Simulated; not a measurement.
## Point defect: C on a P site in InP

These are results of an electronic-structure code, DFT LDA, scalar-relativistic, plane waves, PAW, not measurements. Settings: 420 eV cutoff, 2×2×2 k-mesh, shifted by half a step, Gaussian smearing of 0.01 eV, collinear spin in charge 0 alone.

Host crystal, relaxed:

```yaml
crystal:
  lattice:
    - [0.00000, 2.91402, 2.91402]
    - [2.91402, 0.00000, 2.91402]
    - [2.91402, 2.91402, 0.00000]
  atoms:
    - { symbol: In, position: [0.00000, 0.00000, 0.00000] }
    - { symbol: P, position: [0.75000, 0.75000, 0.75000] }
```

Supercell of 32 atoms, rows in host cell vectors: 1 1 -3; -3 1 1; 1 1 1. Atoms relax at the host's cell from a start displaced at random by 0.06 Å near the defect, so other minima may exist. The cell is small, so energies carry finite-size errors of tenths of an eV. The host's Kohn–Sham gap is 0.57 eV. Charged cells are corrected for image charges with the computed static dielectric tensor (mean 14.3) and aligned with the host's potential at far atoms (alignment terms reach 0.11 eV; the program doubts the alignment in some charges, where it is up to 0.11 eV). No band-filling term is added, and the Fermi level counts from the host's valence band top.

Defect: C on a P site at (0.750, 0.750, 0.750) of the host cell.

**Question.** Does the neutral defect carry a moment, and how do its surroundings relax?

**Answer.** It changes the cell's moment by 1.00 μB. The nearest neighbours before are 4 In at 2.52 Å; after relaxation the atoms near the site are 4 In at 2.20 Å; the largest move is 0.32 Å.

**Question.** Charges 0, -1 were computed. Which is stable where in the gap?

**Answer.** Among the charges computed the stable one is -1 at the valence band top and stays so across the gap. In charge 0 the extra carrier would gain by moving to a band edge of the host, so it isn't bound in the gap. In charge 0 the cell has partly filled bands: a level of the defect may be part filled, the carrier may sit in the host's bands, or levels may cross between the k points, so transitions that involve it are doubtful. Levels between neighbouring charges: (0/-1) -0.35 eV.

Cost: 3 runs of about 25 core-minutes in all, on Intel Xeon Processor @ 2.70GHz (shared hosts).